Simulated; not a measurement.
# YRh: energy and pressure over a range of volumes

One table from this session's results is given with a row withheld; the runs are named, their logs left out.

Method: DFT PBE, scalar-relativistic.

### The starting structure

The structure is cubic, space group Pm-3m (No. 221). Conventional cell: a = 3.407 Å, b = 3.407 Å, c = 3.407 Å, α = 90.00°, β = 90.00°, γ = 90.00°. Y (site symmetry m-3m) has 8 Rh at 2.95 Å as nearest neighbours. Rh (site symmetry m-3m) has 8 Y at 2.95 Å as nearest neighbours.

Structure file:

```
CELL_PARAMETERS angstrom
3.40700 0.00000 0.00000
0.00000 3.40700 0.00000
0.00000 0.00000 3.40700
ATOMIC_POSITIONS crystal
Y 0.50000 0.50000 0.50000
Rh 0.00000 0.00000 0.00000
```

Structure: COD 2310893, as refined from experiment and not relaxed.

Atoms are numbered in the order of the input: Y1, Rh2.

Set-up of the first run:

File input.yaml:

```yaml
crystal:
  lattice:
    - [3.3609538149, 0.0, 0.0]
    - [0.0, 3.3609538149, 0.0]
    - [0.0, 0.0, 3.3609538149]
  atoms:
    - { symbol: "Y", position: [0.5, 0.5, 0.5] }
    - { symbol: Rh, position: [0.0, 0.0, 0.0] }
kpoints:
  mp_grid: { grid: [11, 11, 11] }
scf:
  occupations: { method: fermi_dirac, width: 0.05 }
hamiltonian:
  xc: pbe
  pseudopotentials: { kind: all_electron, lapw: { basis_error: 0.001 } }
output:
  forces: true
  stress: true
  eigenvalues: true
```

Started as:

```
dft run input.yaml --threads 1 --pin off --max-ram 2048MiB --backend cpu --events-out ev --progress --plain --runs-dir out
```

Steps of the session up to this table: Volume × 0.96, LAPW; Volume × 0.96, PAW; Volume × 0.96, crystal datasets; Volume × 0.98, LAPW; Volume × 0.98, PAW; Volume × 1.02, LAPW; Volume × 1.02, PAW; Volume × 1.04, LAPW; Volume × 1.04, PAW; Volume × 1.04, crystal datasets.

One of the session's tables, all rows but one given; the rest of the session is left out.

| method | volume (Å³/atom) | pressure (GPa) |
| --- | --- | --- |
| LAPW | 18.983 | 8.03 |
| LAPW | 19.378 | 5.21 |
| LAPW | 19.774 | 2.66 |
| LAPW | 20.169 | 0.37 |
| LAPW | 20.565 | -1.69 |
| PAW | 18.983 | 8.04 |
| PAW | 19.378 | 5.21 |
| PAW | 19.774 | ? |
| PAW | 20.169 | 0.37 |
| PAW | 20.565 | -1.69 |
| crystal datasets | 18.983 | 8.03 |
| crystal datasets | 19.774 | 2.66 |
| crystal datasets | 20.565 | -1.70 |

Estimate the missing values for PAW, 19.774.

The run gave: pressure (GPa): 2.67. In the column «pressure (GPa)» it lies between crystal datasets, 19.774 (2.66) and LAPW, 19.378 (5.21).

To keep in mind: Warnings in the runs' records: gradients without spin orbit, crystal datasets made.

Timing: 13 timed runs behind this (inputs of 2 atoms) needed 3.1 to 20 s of wall time each (median 10 s), on one thread of Arm Neoverse V2. The hosts were shared, so the times are rough. The program was a development build.
